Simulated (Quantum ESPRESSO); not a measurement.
Runs of Quantum ESPRESSO 7.5 on LaP. It takes space group Fm-3m (No. 225, cubic). The conventional cell has a = 6.025 Å, b = 6.025 Å, c = 6.025 Å, α = 90.00°, β = 90.00°, γ = 90.00°. La (site symmetry m-3m) has 6 P at 3.01 Å as nearest neighbours. Around P (site symmetry m-3m) lie 6 La at 3.01 Å. 

```csv
task,level,potentials or basis,cell,k mesh,cutoff (eV),form of the LDA correlation,SCF threshold,symmetry,gap on the mesh (eV),pressure (GPa),V0 of scaled cells (Å³/atom),B0 (GPa)
band structure,LDA,GBRV 1.5 LDA,as given,8 × 8 × 8,612,PZ81,4e-10 Ry,-,none,-3.2,-,-
equation of state,LDA,GBRV 1.5 LDA,as given,8 × 8 × 8,612,PZ81,4e-10 Ry,-,-,-,26.19,81
single point,PBEsol,GBRV 1.5 PBEsol,"atoms moved at random, drawn with an rms of 0.05 Å",8 × 8 × 8,612,-,4e-10 Ry,-,none,-1.6,-,-
equation of state,r2SCAN,SG15 PBE 1.2,as given,6 × 6 × 6,952,-,1e-08 Ry,off,-,-,27.93,(a)
band structure,PBEsol,GBRV 1.5 PBEsol,as given,8 × 8 × 8,612,-,4e-10 Ry,-,none,-1.7,-,-
single point,PBEsol,GBRV 1.5 PBEsol,as given,8 × 8 × 8,612,-,4e-10 Ry,-,none,-1.7,-,-
equation of state,PBEsol,GBRV 1.5 PBEsol,as given,8 × 8 × 8,612,-,4e-10 Ry,-,-,-,26.71,(b)
```

Alike in all rows: no spin polarisation; smearing fermi-dirac 0.05 eV.

**Question.** Estimate the missing entries.

**Answer.** (a) 76; (b) 77.

Caveats: some levels on the path didn't converge (some runs); spin-orbit coupling is left out, which moves the levels of the heavy elements (some runs); the potentials were made for another functional, which shifts forces and pressure (some runs).

A k mesh can miss the band edges, and the runs leave out spin-orbit coupling on La.

A gap of «none» marks a metal or a gap under the smearing width.

Wall times with 2 atoms in the input: LDA band structure, 38 s on 2 MPI ranks; PBEsol band structure, 39 s on 2 MPI ranks; PBEsol single point (2 runs), 20 to 59 s each on 2 MPI ranks; LDA equation of state, 2.3 min on 2 MPI ranks; PBEsol equation of state, 2.5 min on 2 MPI ranks; r2SCAN equation of state, 19 min on 4 MPI ranks. They ran on AMD EPYC 7R43 (Zen 3) or Intel Xeon 6975P-C (Granite Rapids). The times give a sense of scale, and aren't a controlled comparison. The hosts were shared, so the times are rough.
